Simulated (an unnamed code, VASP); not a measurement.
## CsI in VASP and in the unnamed code

The input INCAR:

```
ALGO     = Normal         # electronic algorithm
EDIFF    = 1E-6           # SCF threshold, eV
ENCUT    = 520            # plane-wave cutoff, eV
GGA      = PE             # functional
ISIF     = 2              # what is computed and relaxed
ISMEAR   = -1             # smearing method
LASPH    = True           # aspherical terms in the spheres
LCHARG   = False          # write CHGCAR
LREAL    = False          # projectors in reciprocal space
LWAVE    = False          # write WAVECAR
NBANDS   = 15             # bands
NELM     = 80             # most SCF steps
PREC     = Accurate       # precision mode
SIGMA    = 0.05           # smearing width, eV
```

The input KPOINTS:

```
k-points
0
Gamma
  6 6 6
```

File POSCAR:

```
CsI
1.0
    0.0000000000      3.9309434709      3.9309434709
    3.9309434709      0.0000000000      3.9309434709
    3.9309434709      3.9309434709      0.0000000000
Cs I
1 1
Direct
    0.0000000000      0.0000000000      0.0000000000
    0.5000000000      0.5000000000      0.5000000000
```

File input.yaml:

```yaml
crystal:
  lattice:
    - [0.0, 3.9309434709, 3.9309434709]
    - [3.9309434709, 0.0, 3.9309434709]
    - [3.9309434709, 3.9309434709, 0.0]
  atoms:
    - { symbol: Cs, position: [0.0, 0.0, 0.0] }
    - { symbol: I, position: [0.5, 0.5, 0.5] }
kpoints:
  mp_grid: { grid: [6, 6, 6] }
scf:
  occupations: { method: fermi_dirac, width: 0.05 }
hamiltonian:
  xc: pbe
  pseudopotentials: { kind: all_electron, lapw: { basis_error: 0.0005 } }
output:
  forces: true
  stress: true
  eigenvalues: true
```

Change from the starting cell: volume scaled by 1.02.

Alike in both runs: task single point; functional PBE; k mesh 6 × 6 × 6; occupations fermi-dirac, width 0.05 eV; no spin polarisation.

|  | VASP | unnamed code |
| --- | --- | --- |
| version | VASP 6.6.1 | unnamed code |
| potentials or method | VASP PAW PBE potentials, release 64 (Cs_sv, I) | all-electron LAPW, scalar-relativistic |
| plane-wave cutoff (eV) | 520 | see its input |

The unnamed code gave:

```
gap on the k mesh at the Fermi level (eV) : 3.86
least direct gap on the mesh (eV)         : 3.86
pressure (GPa)                            : 0.0
```

Task: Which values does VASP return?

Result: gap on the k mesh at the Fermi level (eV): 3.85; least direct gap on the mesh (eV): 3.85; pressure (GPa): 0.0.

The unnamed code ran all-electron here, so the differences hold the error of VASP's frozen core and of both bases.

Caveats: spin-orbit coupling is left out, which moves the levels of the heavy elements.

Time and hardware:

|  | VASP | unnamed code |
| --- | --- | --- |
| wall time | not given | 1.8 s |
| run on | 1 core | 1 thread |
| processor | AMD EPYC 7R43 (Zen 3) | AMD EPYC 9R45 (Zen 5) |
| launch command | `mpirun -np 1 vasp_std > vasp.out` | `dft run input.yaml --threads 1 --pin off --max-ram 2560MiB --backend cpu --events-out ev --progress --plain --runs-dir out` |

Each time is that of a single run on a shared host, so it is rough. A run may also have computed things that aren't shown. The unnamed code was a development build.
